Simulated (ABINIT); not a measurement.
# Au (Fm-3m) in ABINIT: notebook

The runs below take Au through band structure, equation of state, with PBE, RPBE, PBEsol.

All numbers are computed with ABINIT 10.8.3 (patched build); they aren't measurements. Logs are shortened: lines on timing, memory, paths and dates and some standing lists are left out, and cuts for length are marked. The log counts tension as positive stress, the text compression.

**Measured values to compare with.**

“Exploring toroidal anvil profiles for larger sample volumes above 4 Mbar”, 2024, pmc:11102561 quotes, for a bulk crystal of Au: bulk modulus 167 GPa.

How close the calculation comes is told below.

## Step 1: The crystal as given

The structure is cubic, space group Fm-3m (No. 225). Conventional cell: a = 4.070 Å, b = 4.070 Å, c = 4.070 Å, α = 90.00°, β = 90.00°, γ = 90.00°. Au (site symmetry m-3m) has 12 Au at 2.88 Å as nearest neighbours.

## Step 2: Band structure, PBE

run.abi

```
# Datasets: ground state, then fixed potential
ndtset 2

# Pseudopotentials
pp_dirpath "./"
pseudos "Au.upf"

# Structure
acell 2.8779245994 2.8779245994 2.8779245994 Angstrom
rprim
     0.0000000000     0.7071067812     0.7071067812
     0.7071067812     0.0000000000     0.7071067812
     0.7071067812     0.7071067812     0.0000000000
ntypat 1
znucl 79
natom 1
typat 1
xred
     0.0000000000     0.0000000000     0.0000000000

# Plane-wave basis
ecut 38.0

# Exchange and correlation
ixc 11

# Bands and occupations
occopt 3
tsmear 0.00183747

# SCF cycle
nstep 100

# Output
iomode 3
prtwf 0
prteig 0
prtebands 0
prtden1 1
prtvha1 1
prtvclmb1 1
prtpot1 1
prtelf1 1

# Dataset 1
kptopt1 1
ngkpt1 11 11 11
nshiftk1 1
shiftk1 0.0 0.0 0.0
nband1 14
tolvrs1 1.0e-10

# Dataset 2: bands along G-X-W-K-G-L-U-W-L-K
iscf2 -2
getden2 1
nband2 18
nbdbuf2 2
tolwfr2 1.0e-12
kptopt2 -9
ndivsm2 8
prteig2 1
kptbounds2
     0.0000000000     0.0000000000     0.0000000000
     0.5000000000     0.0000000000     0.5000000000
     0.5000000000     0.2500000000     0.7500000000
     0.3750000000     0.3750000000     0.7500000000
     0.0000000000     0.0000000000     0.0000000000
     0.5000000000     0.5000000000     0.5000000000
     0.6250000000     0.2500000000     0.6250000000
     0.5000000000     0.2500000000     0.7500000000
     0.5000000000     0.5000000000     0.5000000000
     0.3750000000     0.3750000000     0.7500000000
```

Potentials or basis: PseudoDojo NC SR PBE v0.5 standard.

Run with:

```sh
> abinit run.abi > log 2>&1
```

run.abo:

```text
.Version 10.8.3 of ABINIT
 DATASET    1 : space group Fm -3 m (#225); Bravais cF (face-center cubic)
================================================================================
 Values of the parameters that define the memory need for DATASET  1.
     intxc =       0    ionmov =       0      iscf =       7    lmnmax =       7
     lnmax =       7     mgfft =      32  mpssoang =       4    mqgrid =    3001
     natom =       1  nloc_mem =       1    nspden =       1   nspinor =       1
    nsppol =       1      nsym =      48    n1xccc =    2501    ntypat =       1
    occopt =       3   xclevel =       2
       mpw =        1303          nfft =       32768          nkpt =          56
================================================================================
================================================================================

 DATASET    2 : space group Fm -3 m (#225); Bravais cF (face-center cubic)
================================================================================
 Values of the parameters that define the memory need for DATASET  2.
     intxc =       0    ionmov =       0      iscf =      -2    lmnmax =       7
     lnmax =       7     mgfft =      32  mpssoang =       4    mqgrid =    3001
     natom =       1  nloc_mem =       1    nspden =       1   nspinor =       1
    nsppol =       1      nsym =      48    n1xccc =    2501    ntypat =       1
    occopt =       3   xclevel =       2
       mpw =        1303          nfft =       32768          nkpt =         139
================================================================================
================================================================================

--------------------------------------------------------------------------------
------------- Echo of variables that govern the present computation ------------
--------------------------------------------------------------------------------
 -outvars: echo values of preprocessed input variables --------
            acell      5.4384893039E+00  5.4384893039E+00  5.4384893039E+00 Bohr
              amu      1.96966540E+02
             ecut      3.80000000E+01 Hartree
           getden1          0
           getden2          1
             iscf1          7
             iscf2         -2
                       outvar_i_n : Printing only first  50 k-points.
              ixc          11
           jdtset        1    2
                       outvar_i_n : Printing only first  50 k-points.
           kptopt1          1
           kptopt2         -9
         kptrlatt       11    0    0      0   11    0      0    0   11
          kptrlen1     5.98233823E+01
          kptrlen2     3.00000000E+01
            natom           1
            nband1         14
            nband2         18
           nbdbuf1          0
           nbdbuf2          2
           ndtset           2
           ndivsm1          0
           ndivsm2          8
            ngfft          32      32      32
             nkpt1         56
             nkpt2        139
            nstep         100
[... 1209 lines left out ...]
lattice_angles: [ 60.000,  60.000,  60.000, ] # degrees, (23, 13, 12)
lattice_volume:   1.1374173E+02
convergence: {deltae:  0.000E+00, res2:  0.000E+00, residm:  9.984E-13, diffor:  0.000E+00, }
etotal    :  -1.48198784E+02
entropy   :   0.00000000E+00
fermie    :   4.89357254E-01
cartesian_stress_tensor: null
pressure_GPa: null
xred      :
- [  0.0000E+00,   0.0000E+00,   0.0000E+00, Au]
cartesian_forces: null
force_length_stats: {min: null, max: null, mean: null, }
...

 Integrated electronic density in atomic spheres:
 ------------------------------------------------
 Atom  Sphere_radius  Integrated_density
    1        2.00000         15.60364908
================================================================================

 ----iterations are completed or convergence reached----

 Mean square residual over all n,k,spin=   42.055E-14; max=  99.835E-14
 reduced coordinates (array xred) for    1 atoms
       0.000000000000      0.000000000000      0.000000000000

 cartesian coordinates (angstrom) at end:
    1      0.00000000000000     0.00000000000000     0.00000000000000
 length scales=  5.438489303879  5.438489303879  5.438489303879 bohr
              =  2.877924599400  2.877924599400  2.877924599400 angstroms
 Eigenvalues (hartree) for nkpt= 139  k points:
 kpt#   1, nband= 18, wtk=  1.00000, kpt=  0.0000  0.0000  0.0000 (reduced coord)
  -3.39405   -1.60258   -1.60258   -1.60258    0.12140    0.31401    0.31401    0.31401
   0.37090    0.37090    1.02014    1.16914    1.16914    1.16914    1.35180    1.51832
   1.51832    1.51832
 kpt#   2, nband= 18, wtk=  1.00000, kpt=  0.0217  0.0000  0.0217 (reduced coord)
  -3.39405   -1.60262   -1.60259   -1.60259    0.12222    0.31358    0.31439    0.31439
   0.37043    0.37109    1.02116    1.16588    1.16878    1.16878    1.35759    1.50616
   1.50616    1.51889
 kpt#   3, nband= 18, wtk=  1.00000, kpt=  0.0435  0.0000  0.0435 (reduced coord)
  -3.39404   -1.60273   -1.60264   -1.60264    0.12469    0.31228    0.31550    0.31550
   0.36904    0.37164    1.02421    1.15727    1.16757    1.16757    1.37372    1.48267
   1.48267    1.52062
 kpt#   4, nband= 18, wtk=  1.00000, kpt=  0.0652  0.0000  0.0652 (reduced coord)
  -3.39402   -1.60292   -1.60271   -1.60271    0.12877    0.31016    0.31735    0.31735
   0.36677    0.37255    1.02920    1.14570    1.16513    1.16513    1.39741    1.45820
   1.45820    1.51748
 kpt#   5, nband= 18, wtk=  1.00000, kpt=  0.0870  0.0000  0.0870 (reduced coord)
[... 525 lines left out ...]
   0.40849    0.60526    0.64672    0.81631    0.99786    1.11413    1.42246    1.43116
   1.45171    1.69560
 kpt# 137, nband= 18, wtk=  1.00000, kpt=  0.3929  0.3929  0.7143 (reduced coord)
  -3.39347   -1.60905   -1.60758   -1.60497    0.25242    0.27991    0.33333    0.37170
   0.40857    0.61196    0.66140    0.78781    0.98214    1.12305    1.40640    1.43484
   1.45894    1.69911
 kpt# 138, nband= 18, wtk=  1.00000, kpt=  0.3839  0.3839  0.7321 (reduced coord)
  -3.39346   -1.60905   -1.60765   -1.60508    0.25009    0.27539    0.33951    0.37733
   0.40944    0.62064    0.66829    0.76808    0.96743    1.13036    1.38649    1.43849
   1.47262    1.70108
 kpt# 139, nband= 18, wtk=  1.00000, kpt=  0.3750  0.3750  0.7500 (reduced coord)
  -3.39345   -1.60920   -1.60754   -1.60517    0.24768    0.27098    0.34573    0.38153
   0.41126    0.63117    0.66112    0.76413    0.95418    1.13595    1.36615    1.44217
   1.48868    1.70367

== END DATASET(S) ==============================================================
================================================================================

 -outvars: echo values of variables after computation  --------
            acell      5.4384893039E+00  5.4384893039E+00  5.4384893039E+00 Bohr
           etotal1    -1.4819878415E+02
            fcart1    -0.0000000000E+00 -0.0000000000E+00 -0.0000000000E+00
            rprim      0.0000000000E+00  7.0710678120E-01  7.0710678120E-01
                       7.0710678120E-01  0.0000000000E+00  7.0710678120E-01
                       7.0710678120E-01  7.0710678120E-01  0.0000000000E+00
           strten1    -3.5046902759E-04 -3.5046902759E-04 -3.5046902759E-04
                       0.0000000000E+00  0.0000000000E+00  0.0000000000E+00
 Calculation completed.
```

Wall time 69 s (1 thread of Arm Neoverse V1, shared host); peak memory 0.12 GiB.

Results:

| Quantity | Value |
| --- | --- |
| Free energy | -4032.6944 eV |
| Pressure | 10.3 GPa |
| Band gap on the k mesh | none (metal or under the smearing width) |
| Valence electrons inside the program's atomic spheres | Au 15.60 (radii [1.0584] Å) |

Levels at the corners of the path, in eV from the Fermi level:
| point | band 7 | band 8 | band 9 | band 10 | band 11 | band 12 |
| --- | --- | --- | --- | --- | --- | --- |
| Γ | -4.77 | -4.77 | -3.22 | -3.22 | 14.44 | 18.50 |
| X | -2.04 | -1.67 | -1.67 | 0.95 | 5.84 | 10.02 |
| W | -5.25 | -3.38 | -1.66 | 4.76 | 6.31 | 6.31 |
| K | -3.91 | -2.93 | -2.13 | 3.86 | 4.67 | 7.48 |
| Γ | -4.77 | -4.77 | -3.22 | -3.22 | 14.44 | 18.50 |
| L | -4.81 | -2.00 | -2.00 | -1.05 | 3.11 | 13.90 |
| U | -3.91 | -2.93 | -2.13 | 3.86 | 4.67 | 7.48 |
| W | -5.25 | -3.38 | -1.66 | 4.76 | 6.31 | 6.31 |
| L | -4.81 | -2.00 | -2.00 | -1.05 | 3.11 | 13.90 |
| K | -3.91 | -2.93 | -2.13 | 3.86 | 4.67 | 7.48 |

Caveat: spin-orbit coupling is left out, which moves the levels of the heavy elements.

## Step 3: Equation of state, RPBE

run.abi

```
ndtset 7
getwfk -1
scalecart1 3*0.9795861087
scalecart2 3*0.9864848297
scalecart3 3*0.9932883884
scalecart4 3*1.0000000000
scalecart5 3*1.0066227096
scalecart6 3*1.0131594038
scalecart7 3*1.0196128224

pp_dirpath "./"
pseudos "Au.GGA_PBE-JTH.xml"

acell 5.4384893002 5.4384893002 5.4384893002
rprim
     0.0000000000     0.7071067812     0.7071067812
     0.7071067812     0.0000000000     0.7071067812
     0.7071067812     0.7071067812     0.0000000000
ntypat 1
znucl 79
natom 1
typat 1
xred
     0.0000000000     0.0000000000     0.0000000000

ecut 25.0
pawecutdg 47.0

kptopt 1
ngkpt 11 11 11
nshiftk 1
shiftk 0.0 0.0 0.0

ixc 15

nband 10
occopt 3
tsmear 0.05 eV

nstep 100
tolvrs 1.0e-9

iomode 3
prtwf 1
prtden 0
prteig 0
prtebands 0
enunit 2
```

Potentials or basis: JTH PAW PBE v2.0.

Run with:

```sh
> abinit run.abi > log 2>&1
```

Wall time 2.1 min (1 thread of Arm Neoverse V1, shared host); peak memory 0.14 GiB.

It converged, with:

```
Equilibrium volume : 18.49 Å³/atom (rough: see the caveat)
Bulk modulus       : 122 GPa (rough)
```

Energy against volume, from the lowest point:
| volume (Å³/atom) | energy (meV/atom) |
| --- | --- |
| 15.843 | 199.88 |
| 16.181 | 142.45 |
| 16.518 | 96.32 |
| 16.855 | 60.13 |
| 17.192 | 32.69 |
| 17.529 | 12.95 |
| 17.866 | 0.00 |

Caveat: pressures at fixed basis lie under the slope of the energies; the minimum lies near or beyond the end of the volumes run; the PAW data sets were made with another functional, which shifts forces and pressure a little. The run has no spin-orbit coupling, so splittings on Au are missing.

## Step 4: Equation of state, PBEsol

run.abi: that of step 3 with these lines changed.

```diff
@@ -25,3 +25,3 @@
 
-ecut 25.0
+ecut 680.284656 eV
 pawecutdg 47.0
@@ -33,3 +33,3 @@
 
-ixc 15
+ixc -116133
```

Potentials or basis: JTH PAW PBE v2.0.

Run with:

```sh
> abinit run.abi > log 2>&1
```

run.abo:

```text
.Version 10.8.3 of ABINIT
 DATASET    1 : space group Fm -3 m (#225); Bravais cF (face-center cubic)
================================================================================
 Values of the parameters that define the memory need for DATASET  1.
     intxc =       0    ionmov =       0      iscf =      17    lmnmax =      18
     lnmax =       6     mgfft =      24  mpssoang =       3    mqgrid =    3001
     natom =       1  nloc_mem =       2    nspden =       1   nspinor =       1
    nsppol =       1      nsym =      48    n1xccc =       1    ntypat =       1
    occopt =       3   xclevel =       2
       mpw =         649          nfft =       13824          nkpt =          56
 PAW method is used; the additional fine FFT grid is defined by:
   mgfftf=        36    nfftf =     46656
================================================================================
================================================================================
[... 71 lines left out ...]
 DATASET    7 : space group Fm -3 m (#225); Bravais cF (face-center cubic)
================================================================================
 Values of the parameters that define the memory need for DATASET  7.
     intxc =       0    ionmov =       0      iscf =      17    lmnmax =      18
     lnmax =       6     mgfft =      27  mpssoang =       3    mqgrid =    3001
     natom =       1  nloc_mem =       2    nspden =       1   nspinor =       1
    nsppol =       1      nsym =      48    n1xccc =       1    ntypat =       1
    occopt =       3   xclevel =       2
       mpw =         736          nfft =       19683          nkpt =          56
 PAW method is used; the additional fine FFT grid is defined by:
   mgfftf=        36    nfftf =     46656
================================================================================
================================================================================

--------------------------------------------------------------------------------
------------- Echo of variables that govern the present computation ------------
--------------------------------------------------------------------------------
 -outvars: echo values of preprocessed input variables --------
            acell      5.4384893002E+00  5.4384893002E+00  5.4384893002E+00 Bohr
              amu      1.96966540E+02
             ecut      2.50000000E+01 Hartree
[... 107 lines left out ...]
         ecut(hartree)=     47.000   => boxcut(ratio)=   2.18961

--- Pseudopotential description ------------------------------------------------
- pspini: atom type   1  psp file is ./Au.GGA_PBE-JTH.xml
 Pseudopotential format is: paw10
 basis_size (lnmax)=  6 (lmn_size= 18), orbitals=   0   0   1   1   2   2
 Spheres core radius: rc_sph= 2.50869560
 Shapefunction is SIN type: shapef(r)=[sin(pi*r/rshp)/(pi*r/rshp)]**2
 Radius for shape functions =  2.26305713
 Compensation charge density is not taken into account in XC energy/potential

   3.87212569E+02                                ecore*ucvol(ha*bohr**3)
--------------------------------------------------------------------------------

[... 1250 lines left out ...]
-Cartesian components of stress tensor (GPa)         [Pressure= -7.0636E+00 GPa]
- sigma(1 1)=  7.06358725E+00  sigma(3 2)=  0.00000000E+00
- sigma(2 2)=  7.06358725E+00  sigma(3 1)=  0.00000000E+00
- sigma(3 3)=  7.06358725E+00  sigma(2 1)=  0.00000000E+00

== END DATASET(S) ==============================================================
================================================================================

 -outvars: echo values of variables after computation  --------
            acell      5.4384893002E+00  5.4384893002E+00  5.4384893002E+00 Bohr
           etotal1    -3.4197788118E+01
           etotal2    -3.4198838355E+01
           etotal3    -3.4199504188E+01
           etotal4    -3.4199833893E+01
           etotal5    -3.4199870432E+01
           etotal6    -3.4199651620E+01
           etotal7    -3.4199208807E+01
            fcart1    -0.0000000000E+00 -0.0000000000E+00 -0.0000000000E+00
            fcart2    -0.0000000000E+00 -0.0000000000E+00 -0.0000000000E+00
            fcart3    -0.0000000000E+00 -0.0000000000E+00 -0.0000000000E+00
            fcart4    -0.0000000000E+00 -0.0000000000E+00 -0.0000000000E+00
            fcart5    -0.0000000000E+00 -0.0000000000E+00 -0.0000000000E+00
            fcart6    -0.0000000000E+00 -0.0000000000E+00 -0.0000000000E+00
            fcart7    -0.0000000000E+00 -0.0000000000E+00 -0.0000000000E+00
            rprim1     0.0000000000E+00  6.9267198023E-01  6.9267198023E-01
                       6.9267198023E-01  0.0000000000E+00  6.9267198023E-01
                       6.9267198023E-01  6.9267198023E-01  0.0000000000E+00
[... 17 lines left out ...]
                       7.2097514092E-01  7.2097514092E-01  0.0000000000E+00
           strten1    -5.5214875616E-04 -5.5214875616E-04 -5.5214875616E-04
                       0.0000000000E+00  0.0000000000E+00  0.0000000000E+00
           strten2    -3.7274849390E-04 -3.7274849390E-04 -3.7274849390E-04
                       0.0000000000E+00  0.0000000000E+00  0.0000000000E+00
           strten3    -2.1460843466E-04 -2.1460843466E-04 -2.1460843466E-04
                       0.0000000000E+00  0.0000000000E+00  0.0000000000E+00
           strten4    -7.6732649759E-05 -7.6732649759E-05 -7.6732649759E-05
                       0.0000000000E+00  0.0000000000E+00  0.0000000000E+00
           strten5     4.3178204008E-05  4.3178204008E-05  4.3178204008E-05
                       0.0000000000E+00  0.0000000000E+00  0.0000000000E+00
           strten6     1.4824196332E-04  1.4824196332E-04  1.4824196332E-04
                       0.0000000000E+00  0.0000000000E+00  0.0000000000E+00
           strten7     2.4008645083E-04  2.4008645083E-04  2.4008645083E-04
                       0.0000000000E+00  0.0000000000E+00  0.0000000000E+00
 Calculation completed.
```

It took 2.2 min on 1 thread of Arm Neoverse V1, shared host; peak memory 0.14 GiB.

Results:

* Equilibrium volume: 17.07 Å³/atom
* Bulk modulus: 176 GPa
* Pressure derivative of the bulk modulus: 5.9

Energy against volume, from the lowest point:
```
volume (Å³/atom)  energy (meV/atom)
          15.843              56.66
          16.181              28.08
          16.518               9.97
          16.855               0.99
          17.192               0.00
          17.529               5.95
          17.866              18.00
```

Caveat: pressures at fixed basis lie under the slope of the energies; the PAW data sets were made with another functional, which shifts forces and pressure a little.

## Step 5: How close it comes

Step 4. Measured bulk modulus of Au: 167 GPa (quoted in “Exploring toroidal anvil profiles for larger sample volumes above 4 Mbar”, 2024, pmc:11102561). This calculation gives 176 GPa (+5.4 %). The fit is for a static lattice scaled at fixed shape and fixed fractional positions.
